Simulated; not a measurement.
The system is CoPd.

```xyz
2
Lattice="1.3459 0.7771 4.2939 -1.3459 0.7771 4.2939 0.0000 -1.5541 4.2939" Properties=species:S:1:pos:R:3 pbc="T T T"
Pd    0.0000    0.0000    6.4409
Co    0.0000    0.0000    0.0000
```

The cell comes from a database or a generator and needn't be the stable form of this composition.

Base run:

```yaml
Program: an electronic-structure code
Functional: LDA
Potentials_or_basis: all-electron LAPW, scalar-relativistic
Cutoff: 280 eV (chosen from the basis error)
Basis_error_allowed: 0.001 eV/atom
k_mesh: 11 × 11 × 11
Occupations: fermi-dirac, width 0.05 eV
Spin: collinear spin, ferromagnetic start
Starting_moments: "[0.0, 2.0] μB"
```

Its results: pressure -16.3 GPa; net moment 2.17 μB per cell; site moments Pd +0.30; Co +1.93 μB.

The run is repeated on the same cell with these changes: functional from LDA to r2SCAN. What comes out?

Pressure -1.0 GPa; net moment 2.22 μB per cell; site moments Pd +0.18; Co +2.13 μB.

Wall-clock times with 2 atoms in the input: LDA band structure, 53 s; r2SCAN band structure, 12 min. They ran on 2 threads of Arm Neoverse V2. Each time covers all that its run computed. The hosts were shared with other jobs. The program was a development build.
